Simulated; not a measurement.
## BaAs₂Pd₂ (P4/mmm)

Theory: DFT PBE, scalar-relativistic, plane waves, PAW.

Plane waves to 420 eV, a k mesh through Γ of 8×8×6 on the computed 5-atom cell and Gaussian smearing (0.10 eV); no spin polarisation.

The structure is relaxed at this level of theory with its symmetry kept. Whether it is the stable form of this composition wasn't checked.

```xyz
5
Lattice="4.4106 0.0000 0.0000 0.0000 4.4106 0.0000 0.0000 0.0000 5.7789" Properties=species:S:1:pos:R:3 pbc="T T T"
Ba    0.0000    0.0000    0.0000
As    2.2053    2.2053    4.2336
As    2.2053    2.2053    1.5452
Pd    2.2053    0.0000    2.8894
Pd    0.0000    2.2053    2.8894
```

- Space group: P4/mmm (No. 123)
- Volume per atom: 151.7 bohr³
- Formation energy from the elements' standard states (uncorrected): -0.766 eV/atom
- Kohn–Sham band gap: none (metal)
- Density of states at the Fermi level: 1.45 states/eV per cell
- Löwdin character within 0.5 eV of the Fermi level: As 4p 44 %, Pd 4d 43 %, unprojected 11 %
- Bader charges (e): Ba (1 in the cell) 1.31, As (2 in the cell) -0.39, Pd (2 in the cell) -0.26

Spin-orbit coupling is left out, which matters for the bands of heavy elements.

Time and hardware: 12 of the runs behind this needed 3.5 to 65 s of wall time each (median 38 s), on 1 to 2 threads of Arm Neoverse V1 (where recorded). Some hosts were shared with other jobs. The program was a development build.
